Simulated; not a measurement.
CaB2H10O9, one structure, two calculations

Cell: a COD entry, ions relaxed with PBE at fixed cell.

Space group P-1 (No. 2); a = 6.5250, b = 7.8450, c = 8.1240 Å, α = 68.81°, β = 68.38°, γ = 73.44°.

| site | Wyckoff | site symmetry | x | y | z |
| --- | --- | --- | --- | --- | --- |
| Ca | 2i | 1 | 0.4044 | 0.9978 | 0.7651 |
| B3 | 2i | 1 | 0.3765 | 0.6792 | 0.1579 |
| B5 | 2i | 1 | 0.1506 | 0.0019 | 0.2073 |
| H7 | 2i | 1 | 0.1014 | 0.0750 | 0.5579 |
| H9 | 2i | 1 | 0.9931 | 0.1769 | 0.0073 |
| H11 | 2i | 1 | 0.9095 | 0.7699 | 0.7008 |
| H13 | 2i | 1 | 0.3238 | 0.6012 | 0.9602 |
| H15 | 2i | 1 | 0.3500 | 0.7498 | 0.5771 |
| H17 | 2i | 1 | 0.5884 | 0.6739 | 0.6043 |
| H19 | 2i | 1 | 0.2904 | 0.3061 | 0.9522 |
| H21 | 2i | 1 | 0.8759 | 0.4800 | 0.6943 |
| H23 | 2i | 1 | 0.1920 | 0.5684 | 0.5242 |
| H25 | 2i | 1 | 0.2345 | 0.5076 | 0.7266 |
| O27 | 2i | 1 | 0.3477 | 0.8542 | 0.1944 |
| O29 | 2i | 1 | 0.0681 | 0.0583 | 0.6908 |
| O31 | 2i | 1 | 0.1461 | 0.1185 | 0.0156 |
| O33 | 2i | 1 | 0.1979 | 0.1122 | 0.3026 |
| O35 | 2i | 1 | 0.2949 | 0.7162 | 0.9965 |
| O37 | 2i | 1 | 0.2610 | 0.5345 | 0.3195 |
| O39 | 2i | 1 | 0.3810 | 0.4060 | 0.8802 |
| O41 | 2i | 1 | 0.4886 | 0.7920 | 0.5564 |
| O43 | 2i | 1 | 0.1342 | 0.5897 | 0.6496 |

One atom of each set is listed.

First run. The numbers come from a DFT calculation (PBE, plane waves and PAW, scalar-relativistic, 420 eV cutoff, Γ-centred 4×4×4 k-points, Fermi–Dirac smearing 0.02 eV).

```tsv
site	V_zz (10²¹ V/m²)	η
Ca	-2.51	0.57
B5	-0.25	0.88
H17	2.62	0.15
H21	3.61	0.08
H25	2.78	0.09
O27	9.71	0.60
O29	11.41	0.91
O31	10.81	0.79
O33	10.50	0.83
O35	10.14	0.90
O37	11.05	0.87
O39	10.01	0.89
O41	-12.08	0.84
O43	-10.46	0.98
```

Second run. The same atoms and settings, except that the functional is r2SCAN and the cutoff is 500 eV.

Q: Given the first result, estimate the second.

A: 

```tsv
site	V_zz	η	change of V_zz
Ca	-2.58	0.56	-0.07
B5	-0.26	0.81	-0.01
H17	2.53	0.15	-0.09
H21	3.53	0.09	-0.08
H25	2.68	0.10	-0.10
O27	9.65	0.58	-0.06
O29	11.69	0.88	+0.28
O31	11.16	0.78	+0.35
O33	10.76	0.81	+0.26
O35	10.46	0.87	+0.32
O37	11.39	0.85	+0.34
O39	10.36	0.86	+0.35
O41	-12.45	0.83	-0.37
O43	-10.89	0.96	-0.43
```

The largest change of V_zz is on O43, from -10.46 to -10.89. In per cent, |V_zz| changes by +3 on Ca, -4 to -2 on H, -1 to +4 on O (all sites that start above 0.5). The table leaves out 8 of the 22 sites, with |V_zz| up to 3.44; their tensors move by 0.10 at most along any direction. The statements above cover all sites.

The lattice is static: at room temperature water may turn and average the couplings of its hydrogen. The entry's hydrogen positions were far off; the other atoms hardly move on relaxation.
For the second run: The largest force is 0.5 eV/Å, so the atoms aren't at the calculated equilibrium and relaxing them would move these values.

Run times: of two timed runs behind this (inputs of 44 atoms), the shorter took 11 min of wall time and the longer 27 min, on one thread of Arm Neoverse N1. Launch command: `dft run input.yaml --threads 1 --pin off --max-ram 3072MiB --backend cpu --events-out ev --progress --plain --runs-dir out`. The hosts were shared, and the program was a development build.
